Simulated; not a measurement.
## CoCl2: settings compared

input.yaml:

```yaml
crystal:
  lattice:
    - [1.76877258, 1.02119858, 5.76116062]
    - [-1.76877258, 1.02119858, 5.76116062]
    - [0.0, -2.04240712, 5.76116062]
  atoms:
    - { symbol: Co, position: [0.0, 0.0, 0.0] }
    - { symbol: Cl, position: [0.58913, 0.58914, 0.58913] }
    - { symbol: Cl, position: [0.41087, 0.41086, 0.41087] }
  symmetry: { tolerance: 0.0003 }
kpoints:
  mp_grid: { grid: [6, 6, 6], shift: [0, 0, 0] }
magnetization:
  spin_polarized: false
scf:
  occupations: { method: fermi_dirac, width: 0.0466 }
hamiltonian:
  pseudopotentials: { kind: paw }
  xc: r2scan
basis:
  ecutwfc: 500
output:
  forces: true
  stress: true
  eigenvalues: true
relax:
  max_steps: 40
  cell: {}
```

Run with:

```bash
dft run input.yaml --threads 1 --pin off --max-ram 2560MiB --backend cpu --events-out ev --progress --plain --runs-dir out
```

Origin of the cell: a database entry, scaled a little.

Output of this run (shortened):

```
Warning: the atoms were moved onto the symmetric positions of the space group found under crystal.symmetry.tolerance 3.0e-4 (fractional; no operation is sought that the atoms, as they stand i […]
basis.fft_grid_basis auto: the FFT boxes are laid along the combinations [[1, 0, -1], [0, 1, -1], [0, 0, 1]] of the cell's own vectors, 3.538, 3.538 and 6.112 Å long. The dense box has 27×27×45 points. […]
Pseudopotentials: kind: paw
Pseudopotential: Co, paw, valence charge 17, recommended cutoff 500 eV (meta_gga), Co.paw
Pseudopotential: Cl, paw, valence charge 7, recommended cutoff 500 eV (meta_gga), Cl.paw
Functional definition: r2SCAN
  exchange = r2scan_x(k0 = k0, k1 = k1, a1 = a1)
  correlation = r2scan_c
Crystal: 3 atoms, lattice volume = 62.437 Å³
Basis set: ecut = 500 eV, 1599 PW (Γ), FFT grids on a1−a3, a2−a3, a3, exchange–correlation on 108×108×180 points (64 copies of the dense FFT grid, shifted against one another)
Bands: 20, of which v1, the nominal top of the filled ones, is band 16 counted from 1 (15 counted from 0)
[… 9 lines left out …]
Initial density: superposition of atomic densities (neutral atoms: chi_scale 0, normalization atom), corrected by the library's trained network
Functional: x = r2scan, c = r2scan; τ floored in thin density (d = 2e-4 eV/Å³)
SCF iter   1: F=—  HF=-7299.916977 eV  Δρ=8.27e-3  dr2=1.91e-2  dr2_τ=1.17e-1
SCF iter   2: F=—  HF=-7300.002483 eV  Δρ=2.52e-3  dr2=2.27e-3  dr2_τ=4.60e-4
SCF iter   3: F=—  HF=-7300.002950 eV  Δρ=1.96e-3  dr2=2.03e-3  dr2_τ=7.67e-5
SCF iter   4: F=—  HF=-7300.002505 eV  Δρ=9.16e-4  dr2=3.74e-4  dr2_τ=1.71e-5
SCF iter   5: F=—  HF=-7300.002480 eV  Δρ=5.50e-4  dr2=2.09e-4  dr2_τ=1.30e-5
SCF iter   6: F=—  HF=-7300.002478 eV  Δρ=5.52e-4  dr2=1.37e-4  dr2_τ=3.55e-6
SCF iter   7: F=—  HF=-7300.002458 eV  Δρ=1.41e-4  dr2=1.06e-5  dr2_τ=2.26e-7
SCF iter   8: F=—  HF=-7300.002442 eV  Δρ=2.21e-5  dr2=3.11e-7  dr2_τ=2.20e-8
SCF iter   9: F=-7300.002443 eV  HF=-7300.002443 eV  Δρ=8.23e-6  dr2=4.49e-8  dr2_τ=2.21e-9
relax step   1: F+E_penalty+E_count = -7300.002443 eV  Δ(F+E_penalty+E_count) = +0.000e0 eV  max|allowed force component| = 1.277e0 eV/Å  Δτ_max = 0.0000 Å  P = -6.582 GPa  Ω = 62.437 Å³  (9 […]
relax step   2: F+E_penalty+E_count = -7300.261983 eV  Δ(F+E_penalty+E_count) = -2.595e-1 eV  max|allowed force component| = 1.143e-1 eV/Å  Δτ_max = 0.1491 Å  P = -2.676 GPa  Ω = 63.249 Å³  e […]
relax step   3: F+E_penalty+E_count = -7300.310603 eV  Δ(F+E_penalty+E_count) = -4.862e-2 eV  max|allowed force component| = 1.841e-1 eV/Å  Δτ_max = 0.0079 Å  P = +0.442 GPa  Ω = 60.671 Å³  e […]
relax step   4: F+E_penalty+E_count = -7300.319212 eV  Δ(F+E_penalty+E_count) = -8.609e-3 eV  max|allowed force component| = 4.069e-4 eV/Å  Δτ_max = 0.0110 Å  P = +0.247 GPa  Ω = 60.563 Å³  e […]
relax step   5: F+E_penalty+E_count = -7300.320057 eV  Δ(F+E_penalty+E_count) = -8.451e-4 eV  max|allowed force component| = 3.236e-3 eV/Å  Δτ_max = 0.0097 Å  P = +0.110 GPa  Ω = 61.153 Å³  e […]
relax step   6: F+E_penalty+E_count = -7300.320400 eV  Δ(F+E_penalty+E_count) = -3.428e-4 eV  max|allowed force component| = 2.688e-3 eV/Å  Δτ_max = 0.0116 Å  P = +0.015 GPa  Ω = 61.819 Å³  e […]
relax step   7: F+E_penalty+E_count = -7300.320392 eV  Δ(F+E_penalty+E_count) = +8.400e-6 eV  max|allowed force component| = 6.625e-4 eV/Å  Δτ_max = 0.0040 Å  P = +0.007 GPa  Ω = 62.033 Å³  e […]
relax step   8: F+E_penalty+E_count = -7300.320360 eV  Δ(F+E_penalty+E_count) = +3.158e-5 eV  max|allowed force component| = 4.311e-9 eV/Å  Δτ_max = 0.0023 Å  P = +0.001 GPa  Ω = 62.158 Å³  e […]
relax step   9: F+E_penalty+E_count = -7300.320821 eV  Δ(F+E_penalty+E_count) = -4.611e-4 eV  max|allowed force component| = 7.063e-6 eV/Å  Δτ_max = 0.0000 Å  P = -0.013 GPa  Ω = 62.158 Å³  stress off target by 1.98e-2 GPa […]
SCF 9 converged in 10 iterations: F = -7300.320821 eV  dr2 = 3.42e-12
basis re-selected at this cell: Δ(F+E_penalty+E_count) = -4.611e-4 eV, ΔP = -0.014 GPa vs the last step (what re-selecting the basis moved, of the pressure what is left beyond the Pulay corre […]
SCF converged after 10 iterations
Free energy (F): -7300.320821 eV
Harris-Foulkes:  -7300.320821 eV  (|F-HF|=9.09e-12)
Internal energy: -7300.266591 eV  (E = F + TS)
E sigma→0 (E₀):  -7300.293706 eV
Entropy (-TS):   -0.054230 eV (-18.077 meV/atom)
Fermi energy:    6.575284 eV
--- Per-component energies (eV) ---
  E_band       = -506.291605
  E_kinetic    = 771.784704
  E_local      = -6092.419669  (includes V_loc(G=0)·N_el)
  E_nonlocal   = 524.199312
  E_hartree    = 2630.689390
  E_xc         = -363.033959
  E_vxc        = -494.288868  (∫ρ·V_xc dr)
  E_paw        = -2861.356090  (= ΣΔE_a)
  E_vpaw       = -504.836951  (= ΣTr[D̂ρ^β])
  E_aug_tail   = 0.000130  (compensation charges beyond the density's cutoff)
  E_vtau       = 27.891036  (kinetic-family band-sum trace: ∫τ·v_τ [+ j·A + Jᵃ·Aᵃ] dr)
  E_ewald      = -1909.562388
  E_core_change = -0.568020  (= ΣΔE_core)
  E_smearing   = -0.054230  (= −TS)
  Σ components = -7300.320821   (vs F -7300.320821, Δ=0.00e0)
--- Forces (eV/Å), atoms counted from 1 ---
  atom   1  Co     0.000000    -0.000000    -0.000000
  atom   2  Cl     0.000000     0.000000    -0.000007
  atom   3  Cl     0.000000    -0.000000     0.000007
  max |Σ_I F_I| component: 4.63e-18 eV/Å
--- Stress (GPa, compression-positive) ---
       -0.019840       0.000000      -0.000000
        0.000000      -0.019840      -0.000000
       -0.000000      -0.000000       0.001403
  P = ⅓ Tr σ = -0.0128 GPa (-0.128 kbar)
--- Relaxed structure (8 steps of the walk, 8 accepted, 1 SCFs on fresh bases) ---
  F+E_penalty+E_count = -7300.320821 eV   max|allowed force component| = 7.063e-6 eV/Å   (the final SCF, on the basis selected at the relaxed cell)
  cell:  # Å, volume = 62.1581 Å³
    - [1.680413, 0.970185, 6.354403]
    - [-1.680413, 0.970185, 6.354403]
    - [0.0, -1.940376, 6.354402]
  atoms:
    - { symbol: Co, position: [-5.102e-19, -5.102e-19, -5.102e-19] }
    - { symbol: Cl, position: [0.599178, 0.599178, 0.599178] }
    - { symbol: Cl, position: [0.400822, 0.400822, 0.400822] }
```

The same input was run again with these changes:

1. `magnetization` { spin_polarized: false } → { spin_polarized: true } (starts: random); `hamiltonian.hubbard` default → { sites: [{ species: Co, l: d, u_eff: 3.0 }], double_counting: fll }; typed moments: Co1 2, Cl2 -0.5, Cl3 -1
2. `scf.convergence.dr2_threshold` default → 1.0e-09

| run | end | SCF iterations | volume (Å³/atom) | max force component (eV/Å) | gap on mesh (eV) | moment (μB) | ΔE(σ→0) (meV/atom) |
| --- | --- | --- | --- | --- | --- | --- | --- |
| base | converged | 87 | 20.72 | 0.000 | – | – | 0 |
| 1 | converged | 131 | 24.50 | 0.001 | 3.53 | 3.00 | – |
| 2 | converged | 95 | 20.72 | 0.000 | – | – | 0.00 |

Energies are compared only where functional, datasets, charge and starting cell are the same.

Caveats of the base run: no spin polarisation, so a magnetic state may lie lower; the k mesh is coarse if the cell is a metal; the relaxation held the start's symmetry, so the end may be a saddle point.

Run 1: a starting moment was lost; one start, so the magnetic state may not be the lowest; the end state was compared with a single point and may differ.

Time of the base run: 79 s on 1 thread of Arm Neoverse V1, on a shared host, peak memory 0.51 GiB, from the program's own first density.
